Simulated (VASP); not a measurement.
Here is a VASP 6.6.1 calculation.

Contents of INCAR:

```
SYSTEM = Sr2SnO4
PREC = Accurate
ENCUT = 520
EDIFF = 1E-7
ISMEAR = -1
SIGMA = 0.05
LREAL = .FALSE.
LASPH = .TRUE.
NELM = 60
ALGO = Normal
ISIF = 2
LWAVE = .FALSE.
LCHARG = .FALSE.
GGA = PE
NBANDS = 38
```

Contents of KPOINTS:

```
Automatic mesh
0
G
  9 9 9
  0 0 0
```

POSCAR

```
Sr2SnO4
1.0
   -2.0185000000      2.0185000000      6.2650000000
    2.0185000000     -2.0185000000      6.2650000000
    2.0185000000      2.0185000000     -6.2650000000
Sn Sr O
1 2 4
Direct
    0.0000000000      0.0000000000      0.0000000000
    0.6470000000      0.6470000000      0.0000000000
    0.3530000000      0.3530000000      0.0000000000
    0.5000000000      0.0000000000      0.5000000000
    0.0000000000      0.5000000000      0.5000000000
    0.8470000000      0.8470000000      0.0000000000
    0.1530000000      0.1530000000      0.0000000000
```

Potentials or basis: VASP PAW PBE potentials, release 64 (Sn_d, Sr_sv, O).

Launch:

```bash
$ cat potpaw_PBE.64/Sn_d/POTCAR potpaw_PBE.64/Sr_sv/POTCAR potpaw_PBE.64/O/POTCAR > POTCAR
$ mpirun -np 1 vasp_std > vasp.out
```

Problem. Predict the band gap on the k mesh.

Solution. 3.37 eV, indirect (least direct gap 3.94 eV).

Problem. Predict the pressure.

Solution. 11.7 GPa.

Problem. Estimate the largest force.

Solution. 3.859 eV/Å.

Stress tensor (GPa, compression positive):
```
 8.20  0.00  0.00
 0.00  8.20  0.00
 0.00  0.00 18.81
```

Caveat: spin-orbit coupling is left out, which moves the levels of the heavy elements; an odd mesh through Γ misses points on the zone boundary, where band edges often lie; forces of over 1 eV/Å show positions far from the minimum, so gaps and moduli don't describe the material at rest. PBE gaps usually lie below the measured ones, often by a third to a half.

Time and hardware: the PBE single point behind this (7 atoms in its input) took 14 min of wall time on one MPI rank of Intel Xeon Platinum 8488C (Sapphire Rapids). The host was shared, so the time is rough.
